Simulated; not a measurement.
**InGaAs2: what symmetry allows forces and stress to be**

```
CELL_PARAMETERS angstrom
4.22133 -0.03410 0.00000
-0.03410 4.11097 0.00000
0.00000 0.00000 6.00323
ATOMIC_POSITIONS crystal
In 0.00000 0.00000 0.48434
Ga 0.50000 0.50000 0.00507
As 0.50000 0.00000 0.78001
As 0.00000 0.50000 0.23057
```

Theory: DFT PBE, scalar-relativistic, plane waves, PAW.

Plane waves to 420 eV, a k mesh through Γ of 6×6×6 on the computed 4-atom cell and Gaussian smearing (0.02 eV); no spin polarisation.

This distorted cell has space group P2, with 2 operations.

Problem. Without a calculation: in which directions can each atom feel a force?

Solution. A force must be left unchanged by every operation that keeps its atom in place, so it lies in the space that those operations leave fixed. Atoms that the group maps onto each other feel forces of one size.
| atom | site symmetry | operations at the site | equivalent to atom | allowed force (Cartesian) |
| --- | --- | --- | --- | --- |
| In1 | 2 | 2 | 1 | along (0.00, 0.00, 1.00) |
| Ga2 | 2 | 2 | 2 | along (0.00, 0.00, 1.00) |
| As3 | 2 | 2 | 3 | along (0.00, 0.00, 1.00) |
| As4 | 2 | 2 | 4 | along (0.00, 0.00, 1.00) |

That leaves 4 independent force components of 12, tied by 1 condition that the forces sum to zero, so 3 remain. A relaxation in this cell that keeps the symmetry moves the atoms in these directions alone.

Problem. And the stress tensor?

Solution. It must be invariant under the point group, which leaves 4 independent components: yz, xz vanish.

Problem. Do the computed values obey this?

Solution. Yes. Forces (eV/Å):
```
In1  0.000  0.000  1.421
Ga2  0.000  0.000 -0.084
As3  0.000  0.000 -0.913
As4  0.000  0.000 -0.425
```

Stress (GPa, compression positive, xx yy zz yz xz xy): -1.16 4.95 0.91 0.00 0.00 0.31. The program imposes the same operations on density, forces and stress, so this confirms the analysis and is no independent test of the calculation.

Timing: the PBE single point behind this (4 atoms in its input) took 31 s (wall time) on one thread (processor not recorded). The program was a development build.
